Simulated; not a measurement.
# TiO2 (I4_1/amd): Si in place of Ti, part 2 of 2

What happens around Si in place of Ti in TiO2 (I4_1/amd)? The defect sits in a supercell of 54 host atoms, whose cell is held.

DFT PBE, scalar-relativistic, plane waves, PAW. Earlier steps stand in the parts before.

## Step 4: The output, continued: Si_Ti, charge +0, atoms relaxed at the host's cell

Output, continued:

```text
  k-point 1: bands = ["-49.7701", "-49.6015", "-49.5981", "-49.5981", "-49.5960", "-49.5898", "-49.5881", "-49.5881", "-49.5846", "-49.5746", "-49.5695", "-49.5695", "-49.5672", "-49.5659", "-49.5637", "-49.5637", "-49.5623", "-26.0682", "-26.0673", "-26.0673", "-26.0275", "-26.0096", "-25.9998", "-25.9998", "-25.9890", "-25.9806", "-25.9800", "-25.9800", "-25.9560", "-25.9353", "-25.9353", "-25.9337", "-25.9175", "-25.8967", "-25.8967", "-25.8767", "-25.8677", "-25.8496", "-25.8408", "-25.8406", "-25.8406", "-25.8377", "-25.8377", "-25.8367", "-25.8348", "-25.8208", "-25.8107", "-25.8107", "-25.7898", "-25.7825", "-25.7800", "-25.7800", "-25.7588", "-25.7572", "-25.7572", "-25.7559", "-25.7544", "-25.7508", "-25.7508", "-25.7475", "-25.7417", "-25.7301", "-25.7253", "-25.7253", "-25.7155", "-25.7155", "-25.7143", "-25.7128", "-11.3131", "-10.5769", "-10.3926", "-10.2994", "-10.2994", "-10.0946", "-9.9875", "-9.9009", "-9.9009", "-9.8262", "-9.7214", "-9.6244", "-9.6085", "-9.6085", "-9.5885", "-9.5455", "-9.5455", "-9.5020", "-9.4973", "-9.4973", "-9.4517", "-9.4345", "-9.3922", "-9.3919", "-9.3919", "-9.2849", "-9.2774", "-9.2568", "-9.2568", "-9.2415", "-9.1845", "-9.1729", "-9.1729", "-9.1494", "-9.0869", "-8.9682", "0.1598", "1.9194", "1.9194", "2.0469", "2.2078", "2.2302", "2.2302", "2.2603", "2.2995", "2.3301", "2.3301", "2.3587", "2.6027", "2.6027", "2.8547", "3.0126", "3.0650", "3.0650", "3.1069", "3.1079", "3.1080", "3.1673", "3.1673", "3.1744", "3.1924", "3.1924", "3.2045", "3.2111", "3.2630", "3.3022", "3.3022", "3.3436", "3.3724", "3.3724", "3.3943", "3.4227", "3.5926", "3.7012", "3.7012", "3.7428", "3.7932", "3.8121", "3.8121", "3.8273", "3.8539", "3.9203", "3.9203", "3.9283", "3.9752", "4.0161", "4.0161", "4.2156", "4.2895", "4.3197", "4.3197", "4.4870", "4.6070", "4.6070", "4.6178", "4.7082", "4.7082", "4.7300", "4.7395", "4.8034", "4.8034", "4.8191", "4.9831", "5.1288", "5.1288", "5.1837", "5.1907", "5.2200", "5.2200", "5.2305", "5.2948", "5.3025", "5.3025", "5.3742", "5.3743", "5.7074", "5.7074", "5.7398", "5.8554", "5.8554", "5.9443", "5.9535", "6.0011", "6.0081", "6.0193", "6.0616", "6.0826", "6.0826", "6.1303", "6.1547", "6.1547", "6.2032", "6.2300", "6.2300", "6.2399", "6.3246", "6.3442", "6.3442", "6.6058", "6.6191", "6.6191", "6.6467", "6.6467", "6.7685", "9.0779", "9.5177", "9.7100", "9.7852", "9.7852", "9.8146", "9.8731", "9.8731", "9.8805", "9.8951", "9.9011", "10.0660", "10.0660", "10.0730", "10.0889", "10.1226", "10.1259", "10.1259", "10.1751", "10.2125", "10.2125", "10.2130", "10.2453", "10.2488", "10.2488", "10.2645", "10.3027", "10.3027", "10.3174", "10.3375", "10.4031", "10.5088", "10.5088", "10.5321", "10.6132", "10.6512", "10.6512", "10.7611", "10.9466", "10.9466", "11.0226", "11.0226", "11.0276", "11.0949", "11.1062", "11.1062", "11.2059", "11.2091", "11.2133", "11.2133", "11.2233", "11.5510", "11.8542", "11.8542"]
  k-point 2: bands = ["-49.7701", "-49.6038", "-49.5995", "-49.5983", "-49.5951", "-49.5866", "-49.5866", "-49.5847", "-49.5818", "-49.5762", "-49.5745", "-49.5724", "-49.5695", "-49.5681", "-49.5655", "-49.5601", "-49.5579", "-26.0814", "-26.0731", "-26.0716", "-26.0237", "-26.0187", "-26.0137", "-25.9992", "-25.9940", "-25.9739", "-25.9688", "-25.9547", "-25.9485", "-25.9246", "-25.9219", "-25.9143", "-25.9063", "-25.8931", "-25.8921", "-25.8613", "-25.8607", "-25.8603", "-25.8536", "-25.8534", "-25.8486", "-25.8431", "-25.8417", "-25.8403", "-25.8324", "-25.8314", "-25.8172", "-25.8161", "-25.8088", "-25.7911", "-25.7892", "-25.7837", "-25.7698", "-25.7645", "-25.7602", "-25.7564", "-25.7513", "-25.7502", "-25.7499", "-25.7458", "-25.7370", "-25.7340", "-25.7316", "-25.7200", "-25.7159", "-25.7060", "-25.6967", "-25.6949", "-11.3161", "-10.5213", "-10.4508", "-10.2525", "-10.2080", "-10.1652", "-10.0255", "-10.0069", "-9.9154", "-9.7795", "-9.7454", "-9.6534", "-9.6511", "-9.6261", "-9.5882", "-9.5406", "-9.5193", "-9.5055", "-9.4473", "-9.4424", "-9.4273", "-9.4128", "-9.3992", "-9.3780", "-9.3208", "-9.3103", "-9.2939", "-9.2664", "-9.2497", "-9.2087", "-9.2068", "-9.1969", "-9.1692", "-9.1561", "-9.1027", "-8.9858", "0.1739", "1.9203", "1.9451", "2.1274", "2.2256", "2.2559", "2.2749", "2.3073", "2.5145", "2.5225", "2.5657", "2.5735", "2.6214", "2.6620", "2.6641", "2.7000", "2.7035", "2.7521", "2.7555", "2.8989", "2.9145", "2.9293", "2.9594", "3.0557", "3.0600", "3.0820", "3.1157", "3.1348", "3.2391", "3.3063", "3.3371", "3.4209", "3.4876", "3.4917", "3.5396", "3.5462", "3.6836", "3.6870", "3.7122", "3.8433", "3.8590", "3.8747", "3.8764", "3.9156", "3.9425", "4.0094", "4.0284", "4.0945", "4.1221", "4.1831", "4.2882", "4.3093", "4.3197", "4.3923", "4.4229", "4.4549", "4.5667", "4.5753", "4.5963", "4.6436", "4.6613", "4.6969", "4.7364", "4.8021", "4.8269", "4.8579", "4.9580", "5.0202", "5.0524", "5.1115", "5.1206", "5.1606", "5.2652", "5.2867", "5.3676", "5.3945", "5.4486", "5.5058", "5.5596", "5.5803", "5.5840", "5.6689", "5.7593", "5.7824", "5.8118", "5.8223", "5.8549", "5.9489", "5.9719", "5.9834", "6.0065", "6.0142", "6.0599", "6.1504", "6.1887", "6.2726", "6.3118", "6.3171", "6.4053", "6.4124", "6.4442", "6.4584", "6.4837", "6.5009", "6.5293", "6.5933", "6.7380", "6.8580", "9.4271", "9.4753", "9.6950", "9.7027", "9.7397", "9.7879", "9.8132", "9.8483", "9.8808", "9.9106", "9.9164", "9.9737", "9.9759", "9.9853", "10.0185", "10.0860", "10.1217", "10.1577", "10.1719", "10.1957", "10.2189", "10.2349", "10.2853", "10.2929", "10.2957", "10.3179", "10.3311", "10.3528", "10.3702", "10.3797", "10.4098", "10.4610", "10.4761", "10.4902", "10.4986", "10.5558", "10.6257", "10.6773", "10.7579", "10.7622", "10.8336", "10.8988", "10.9506", "11.0254", "11.0515", "11.0525", "11.1368", "11.2410", "11.2819", "11.3224", "11.4076", "11.7445", "11.9186", "12.0113"]
--- Relaxed structure (7 steps of the walk, 7 accepted, 0 SCFs on fresh bases) ---
  F+E_penalty+E_count = -63631.66800629 eV   max|allowed force component| = 1.587e-2 eV/Å
  atoms:
    - { symbol: Si, position: [0.3333333333333333, -1.1107854296767459e-19, 0.3333333333333333] }
    - { symbol: Ti, position: [0.6674713283500133, 0.6658620049833198, 0.3333333333333333] }
    - { symbol: Ti, position: [0.001431422731926976, -0.002119074301998914, 0.0035504970339258917] }
    - { symbol: Ti, position: [0.3354524076353323, 0.6723362380025916, 0.0035504970339259034] }
    - { symbol: Ti, position: [0.660997095330742, -0.0021190743019988884, 0.6631161696327409] }
    - { symbol: Ti, position: [-0.0008046616833467323, 0.33413799501668, 0.33333333333333326] }
    - { symbol: Ti, position: [0.6674713283500134, 0.33413799501668007, 0.0016093233666934492] }
    - { symbol: Ti, position: [-0.0008046616833467712, 0.6658620049833198, 0.665057343299973] }
    - { symbol: Ti, position: [0.33545240763533224, 0.33190191060140634, 0.6631161696327408] }
    - { symbol: Ti, position: [0.7438443127886465, 0.24516160588577546, 0.49868270690287103] }
    - { symbol: Ti, position: [0.088171727447558, 0.9201877676837624, 0.4986827069028711] }
    - { symbol: Ti, position: [0.41314556564957106, 0.2451616058857754, 0.16798395976379557] }
    - { symbol: Ti, position: [0.7504276843613381, 0.9170943510280047, 0.16752203538934263] }
    - { symbol: Ti, position: [0.08333333333333334, 0.24999999999999997, 0.8333333333333333] }
    - { symbol: Ti, position: [0.41623898230532863, 0.5829056489719953, 0.4991446312773239] }
    - { symbol: Ti, position: [0.088171727447558, 0.589489020544687, 0.16798395976379563] }
    - { symbol: Ti, position: [0.4162389823053285, 0.9170943510280046, 0.8333333333333333] }
    - { symbol: Ti, position: [0.750427684361338, 0.5829056489719953, 0.8333333333333331] }
    - { symbol: O, position: [0.5276225207302355, 0.033584776518698574, 0.4940377442115369] }
    - { symbol: O, position: [0.8810852766616923, 0.7111413707657295, 0.49672276077070376] }
    - { symbol: O, position: [0.20621369897382835, 0.03358477651869861, 0.17262892245512973] }
    - { symbol: O, position: [0.5447095311838688, 0.7089777762825117, 0.16653498063492506] }
    - { symbol: O, position: [0.8787790245368954, 0.045445691203562275, 0.8333333333333331] }
    - { symbol: O, position: [0.20910946231425326, 0.37817455054894356, 0.5001316860317415] }
    - { symbol: O, position: [0.8810852766616921, 0.38436251589098835, 0.16994390589596278] }
    - { symbol: O, position: [0.20910946231425329, 0.7089777762825117, 0.8309349117653096] }
    - { symbol: O, position: [0.5447095311838686, 0.37817455054894344, 0.8357317549013569] }
    - { symbol: O, position: [0.14921221049958028, 0.8158788771662469, 0.3333333333333333] }
    - { symbol: O, position: [0.4607394597853389, 0.458370972747493, 0.33486149161562356] }
    - { symbol: O, position: [0.7932096952213253, 0.793839993152287, -0.0006302979309617237] }
    - { symbol: O, position: [0.12957022329332915, 0.4658903650125193, 0.002986808385856826] }
    - { symbol: O, position: [0.4611369577499154, 0.793839993152287, 0.6672969645976282] }
    - { symbol: O, position: [0.7901761477985361, 0.1258779681697153, 0.33180517505104307] }
    - { symbol: O, position: [0.4607394597853389, 0.12587796816971533, 0.0023684870378458955] }
    - { symbol: O, position: [0.7901761477985361, 0.45837097274749306, 0.6642981796288208] }
    - { symbol: O, position: [0.12957022329332907, 0.1265834149074722, 0.6636798582808098] }
    - { symbol: O, position: [0.948970817442345, 0.4522480566716412, 0.4967227607707039] }
    - { symbol: O, position: [0.2997485568146347, 0.12711963435950493, 0.4940377442115369] }
    - { symbol: O, position: [0.622191962567604, 0.45224805667164114, 0.1699439058959628] }
    - { symbol: O, position: [0.9551587827843897, 0.12422387101908022, 0.1665349806349251] }
    - { symbol: O, position: [0.287887642129771, 0.4545543087964376, 0.8333333333333333] }
    - { symbol: O, position: [0.6243555570508215, 0.7886238021494645, 0.5001316860317415] }
    - { symbol: O, position: [0.2997485568146347, 0.8057108126030978, 0.17262892245512973] }
    - { symbol: O, position: [0.6243555570508216, 0.12422387101908006, 0.835731754901357] }
    - { symbol: O, position: [0.9551587827843897, 0.7886238021494647, 0.8309349117653095] }
    - { symbol: O, position: [0.5174544561670863, 0.184121122833753, 0.3333333333333333] }
    - { symbol: O, position: [0.8749623605858404, 0.8725938735479943, 0.331805175051043] }
    - { symbol: O, position: [0.20674991842586113, 0.20376311004000427, 0.0029868083858568474] }
    - { symbol: O, position: [0.5394933401810464, 0.872196375583418, -0.0006302979309617263] }
    - { symbol: O, position: [0.867442968320814, 0.20376311004000427, 0.6636798582808098] }
    - { symbol: O, position: [0.20745536516361796, 0.5431571855347972, 0.33486149161562356] }
    - { symbol: O, position: [0.8749623605858403, 0.5431571855347973, 0.0023684870378459233] }
    - { symbol: O, position: [0.20745536516361804, 0.8725938735479944, 0.6642981796288208] }
    - { symbol: O, position: [0.5394933401810463, 0.540123638112008, 0.6672969645976283] }
```

Run time: 3.5 min. Hardware: 8 threads of Arm Neoverse N1, shared host; peak memory 2.7 GiB.

Step by step:

| step | energy from step 1 (eV/cell) | largest force component (eV/Å) |
| --- | --- | --- |
| 1 | 0.0000 | 2.2159 |
| 2 | -0.6736 | 1.4717 |
| 3 | -0.9536 | 0.5343 |
| 4 | -0.9746 | 0.4054 |
| 5 | -0.9908 | 0.2097 |
| 6 | -1.0012 | 0.0158 |
| 7 | -1.0012 | 0.0159 |

Step 1 is the start. Step 7 solves the same geometry again.

The largest move, 0.22 Å, is shared by several atoms, O46 among them.

It ends with free energy -63631.668 eV, gap on the mesh 2.22 eV.

Density in a lattice plane of the grid's cell (edges 9.41 and 9.41 Å, at 0.332 of the third edge), which holds Si and Ti and O.

Ten even steps from '0' (0.02 e/Å³) to '9' (9.70 e/Å³):
```
000000000000000000000110
000011000000000000002651
000353000000000000015620
002661000000000000012100
001210000000000001100000
000000000000000387200000
000000000000001895000000
000002200000001430000000
000047400000100000000000
000144100014410000000000
000010000047400000000000
341000000132000000000000
971000000000000000000005
830000000000000000000027
100000000000121000000012
000000000001662000011100
000000000003630000265100
000000000001100001562000
000000000000000000110000
000000000000000000000000
```
Columns run along the first of these edges and rows up along the second, over one cell in 24 and 20 even steps from the bottom left corner. Atoms in the plane (fractional): Si at (0.33, 0.00), Ti at (0.67, 0.67), Ti at (1.00, 0.33), O at (0.15, 0.82), O at (0.46, 0.46), O at (0.79, 0.13), O at (0.52, 0.18), O at (0.87, 0.87), O at (0.21, 0.54).

ELF in the same plane.

Ten even steps from ' ' (0.00) to '@' (0.83):
```
**      ::==++::..::::                ..**@@@@@@
==  ::##%%@@@@==::..                ..##@@**%%@@
..::@@@@**@@%%....                  ==@@%%++@@##
  ##@@++**@@==                ..    ::%%@@@@##..
::%%@@@@@@**                    ==**--::==--..  
::++##**::  ..::..          ..##==++**          
  ....  ..++%%%%++          ++++  ##::  ..      
      ==@@@@@@@@**    ..::..++####::            
    ::%%%%--%%@@::  ==%%%%**::..                
..  ==@@%%%%@@++  ++@@%%%%@@==  ....          ..
  ..::**@@%%==  --@@%%--%%%%::                  
####++..::..    **@@@@@@@@==                  ::
  ++++          ++%%%%**..    ..        ..  ::##
==##..          ..::..  ::**##++::          **++
==                    **@@@@@@%%::  ..--==::==**
  ..                ==@@****@@##  ..##@@@@%%::  
..              ....%%@@**@@@@::..%%@@++%%@@--  
              ..::==@@@@%%##::  ++@@%%**@@##..  
          ..::::..::**==::    ..**@@@@@@**..    
==        ..::  ++  ::..        ==**++::  ::++**
```
Columns run along the first of these edges and rows up along the second, over one cell in 24 and 20 even steps from the bottom left corner. Atoms in the plane (fractional): Si at (0.33, 0.00), Ti at (0.67, 0.67), Ti at (1.00, 0.33), O at (0.15, 0.82), O at (0.46, 0.46), O at (0.79, 0.13), O at (0.52, 0.18), O at (0.87, 0.87), O at (0.21, 0.54).

Both are smooth fields of the valence electrons: close to the nuclei they are not physical.

Maxima of ELF outside the ion cores: 0.86 on the O–Si line, 0.8 Å from O; 0.85 in the shell around O, 0.6 Å from O; 0.84 beside O, off the lines to its neighbours, 0.6 Å from O.

## Step 5: The neighbours

| state | neighbours of the first change (round the atom where it ends) | largest move from the ideal sites (Å) | cell moment (μB) | gap on the mesh (eV) |
| --- | --- | --- | --- | --- |
| ideal sites | 4 O at 1.95, 2 O at 2.00 Å |  | 0.00 |  |
| charge 0 | 2 O at 1.79, 4 O at 1.86 Å | 0.22 | 0.00 | 2.22 |

## Step 6: What came out

The summary covers parts 1 to 2.

| quantity | value |
| --- | --- |
| formation energy, neutral | 1.97 eV |
| largest move, neutral | 0.22 Å |

What this shows: With atoms taken from and given to the elements' standard states, the neutral defect costs 1.97 eV; that is one limit of the chemical potentials, and it holds no correction for gases. In the neutral cell the 6 nearest neighbours move in by 0.13 Å on average. A cell of 54 atoms is small: the defect feels its images, and no test of size was made.
